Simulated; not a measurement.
Method: DFT r2SCAN, scalar-relativistic, plane waves, PAW. Settings: cutoff 500 eV, Γ-centred meshes no coarser than 0.19 Å⁻¹ for metals and 0.3 Å⁻¹ for insulators (2π included), Gaussian smearing.

These are static lattice energies at zero pressure. Larger cells and other orderings weren't all tried, so the list isn't exhaustive. The k mesh leaves about 4 meV/atom of noise in metals. No run is spin-polarised.

5 distinct structures were compared, and only named types are asked about.

Problem. Which is lower for Al2Ru, the MoSi2 (C11b) or the cuprite structure, and by how much?

Solution. The MoSi2 (C11b) structure, by 1557 meV/atom. It takes 13.7 Å³/atom against 25.2.

Problem. Which is lower for Al2Ru, the cubic Laves (C15) or the MoSi2 (C11b) structure, and by how much?

Solution. The MoSi2 (C11b) structure, by 722 meV/atom. It takes 13.7 Å³/atom against 14.0.

Problem. Which is lower for Al2Ru, the cubic Laves (C15) or the cuprite structure, and by how much?

Solution. The cubic Laves (C15) structure, by 834 meV/atom. It takes 14.0 Å³/atom against 25.2.

Cost: 9 of the runs behind this (r2SCAN cell relaxation) took 24 s to 3.3 min of wall time each (median 75 s), on one thread of various Arm Neoverse and Intel Xeon processors (where recorded). Some hosts were shared with other jobs. The program was a development build.
